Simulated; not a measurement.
**SnS: equation of state with PBEsol**

Crystal: SnS.

```
Sn S
1.0
     2.07400   -5.74000    0.00000
     2.07400    5.74000    0.00000
     0.00000    0.00000    4.17700
Sn S
2 2
Direct
  0.12000 0.88000 0.75000
  0.88000 0.12000 0.25000
  0.34900 0.65100 0.75000
  0.65100 0.34900 0.25000
```

Measurements of this composition are mostly on another form, of space group No. 62.

| Item | Value |
| --- | --- |
| Program | unnamed code |
| Task | equation of state |
| Functional | PBEsol |
| Potentials or basis | all-electron LAPW, scalar-relativistic |
| Basis error allowed | 0.001 eV/atom |
| k mesh | 7 × 7 × 7 |
| Occupations | fermi-dirac, width 0.05 eV |
| Spin | no spin polarisation |

```
Equilibrium volume                        : 23.00 Å³/atom (rough: see the caveat)
Bulk modulus at fixed shape and positions : 65 GPa (rough)
```

Energy against volume, from the lowest point:
```
volume (Å³/atom)  energy (meV/atom)
          23.371               0.00
          23.869               5.06
          24.366              13.72
          24.863              25.56
          25.360              40.27
          25.858              57.51
          26.355              77.01
```

All runs of the series together: 82 s on 2 threads of Intel(R) Xeon(R) 6975P-C (Granite Rapids), on a shared host.

Caveat: the minimum lies near or beyond the end of the volumes run; the cell was scaled at fixed shape and fractional positions, which overstates the stiffness of a crystal with free parameters, most of all of layers and chains; the cell was measured hot, at 905 K.
